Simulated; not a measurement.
# Ti4O5: convergence and cost

One table from this session's results is given with a row withheld; the runs are named, their logs left out.

Method: DFT PBE, scalar-relativistic, plane waves, PAW.

1 further run of the same task is left out (set aside as unsound or not needed).

### Starting point

Symmetry: I4/m, No. 87, tetragonal system. The conventional cell has a = 6.612 Å, b = 6.612 Å, c = 4.151 Å, α = 90.00°, β = 90.00°, γ = 90.00°. Around Ti (site symmetry m) lie 6 O at 2.01 to 2.14 Å. O (site symmetry m) has 5 Ti at 2.08 to 2.14 Å as nearest neighbours. Around O (site symmetry 4/m) lie 4 Ti at 2.01 Å.

Coordinates:

```cif
data_structure
_symmetry_space_group_name_H-M 'I4/m'
_symmetry_Int_Tables_number 87
_cell_length_a 6.6123
_cell_length_b 6.6123
_cell_length_c 4.1506
_cell_angle_alpha 90.000
_cell_angle_beta 90.000
_cell_angle_gamma 90.000
_cell_volume 181.48
loop_
_atom_site_label
_atom_site_type_symbol
_atom_site_symmetry_multiplicity
_atom_site_Wyckoff_symbol
_atom_site_fract_x
_atom_site_fract_y
_atom_site_fract_z
_atom_site_occupancy
Ti1 Ti 8 h 0.21655 0.39130 0.00000 1
O1 O 8 h 0.81075 0.59113 0.50000 1
O2 O 2 b 0.00000 0.00000 0.50000 1
```

The structure comes from the Materials Project (structure only); it is used as listed.

### The base input

Contents of input.yaml:

```yaml
crystal:
  lattice:
    - [-3.3061679222, 3.3061679222, 2.0752854791]
    - [3.3061679222, -3.3061679222, 2.0752854791]
    - [3.3061679222, 3.3061679222, -2.0752854791]
  atoms:
    - { symbol: Ti, position: [0.60869752, 0.21654752, 0.82524503] }
    - { symbol: Ti, position: [0.21654752, 0.39130248, 0.60785] }
    - { symbol: Ti, position: [0.78345248, 0.60869752, 0.39215] }
    - { symbol: Ti, position: [0.39130248, 0.78345248, 0.17475497] }
    - { symbol: O, position: [0.90887014, 0.31074964, 0.21961978] }
    - { symbol: O, position: [0.31074964, 0.09112985, 0.40187949] }
    - { symbol: O, position: [0.68925036, 0.90887014, 0.59812051] }
    - { symbol: O, position: [0.09112985, 0.68925036, 0.78038022] }
    - { symbol: O, position: [0.5, 0.5, 0.0] }
basis:
  ecutwfc: 420
kpoints:
  mp_grid: { grid: [10, 10, 10] }
hamiltonian:
  xc: pbe
scf:
  occupations: { method: gaussian, width: 0.1 }
output:
  forces: true
  stress: true
  eigenvalues: true
  populations: true
  write_density: true
  write_potential: true
  elf: true
  volumetric_format: npy
```

It was run beforehand and gave: -1427.5315 eV/atom at zero smearing, pressure 2.58 GPa, largest force 0.119 eV/Å, no gap on the mesh, in 6 SCF cycles and 29 s.

The first run:

Contents of input.yaml:

```yaml
crystal:
  lattice:
    - [-3.3061679222, 3.3061679222, 2.0752854791]
    - [3.3061679222, -3.3061679222, 2.0752854791]
    - [3.3061679222, 3.3061679222, -2.0752854791]
  atoms:
    - { symbol: Ti, position: [0.6086975175, 0.2165475175, 0.825245035] }
    - { symbol: Ti, position: [0.2165475175, 0.3913024825, 0.60785] }
    - { symbol: Ti, position: [0.7834524825, 0.6086975175, 0.39215] }
    - { symbol: Ti, position: [0.3913024825, 0.7834524825, 0.174754965] }
    - { symbol: O, position: [0.908870145, 0.3107496375, 0.2196197825] }
    - { symbol: O, position: [0.3107496375, 0.091129855, 0.4018794925] }
    - { symbol: O, position: [0.6892503625, 0.908870145, 0.5981205075] }
    - { symbol: O, position: [0.091129855, 0.6892503625, 0.7803802175] }
    - { symbol: O, position: [0.5, 0.5, 0.0] }
basis:
  ecutwfc: 150
kpoints:
  mp_grid: { grid: [10, 10, 10] }
hamiltonian:
  xc: pbe
scf:
  occupations: { method: gaussian, width: 0.1 }
output:
  forces: true
  stress: true
  eigenvalues: true
```

Started as:

```console
$ dft run input.yaml --threads 2 --pin off --max-ram 5120MiB --backend cpu --events-out ev --progress --plain --runs-dir out
```

Steps of the session up to this table: Plane-wave cutoff: 150 eV; Plane-wave cutoff set to 200 eV; Plane-wave cutoff: 250 eV; Plane-wave cutoff: 300 eV; Plane-wave cutoff set to 350 eV; Plane-wave cutoff: 380 eV; Plane-wave cutoff: 460 eV; Plane-wave cutoff: 520 eV; Plane-wave cutoff: 600 eV; Plane-wave cutoff: 700 eV; Plane-wave cutoff: 850 eV.

One table of the session follows, with a row left open; its other results are not shown here.

```
cutoff (eV)  ΔE (meV/atom)  pressure (GPa)  largest change of a force component (eV/Å)
        150          21117           79.06                                       2.990
        200           5578           -5.99                                       1.597
        250           1489           -6.80                                       0.280
        300            331            2.85                                       0.090
        350           56.4            2.78                                       0.015
        380              ?               ?                                           ?
        420           4.72            2.58                                       0.001
        460           1.75            2.60                                       0.000
        520           1.03            2.59                                       0.000
        600           0.56            2.59                                       0.000
        700           0.27            2.59                                       0.000
        850           0.00            2.59                                       0.000
```

Estimate the missing values for cutoff (eV) = 380.

Worked estimate for «ΔE (meV/atom)». A straight line through the neighbours (350, 56.4) and (420, 4.72) gives 56.4 + (4.72 − 56.4) × (380 − 350) / (420 − 350) = 34.3; a parabola fitted to 4 rows on both sides gives 6.2.

As computed: ΔE (meV/atom): 18.8; pressure (GPa): 2.57; largest change of a force component (eV/Å): 0.005. In «ΔE (meV/atom)» the line misses by +15.5 and the parabola by -12.6.

Limits of these values: The settings are coarse, so take the values as rough. The final runs have no spin polarisation, so no magnetic state was tried and one may lie lower. Warnings in the runs' records: cutoff below recommended.

Timing: 12 of the runs behind this (PBE single point; inputs of 9 atoms) took 6.9 to 75 s of wall time each (median 19 s), on 2 threads of Intel Xeon at 2.5 GHz (Skylake/Cascade Lake) or Intel Xeon at 2.7 GHz. The hosts were shared, and the program was a development build.
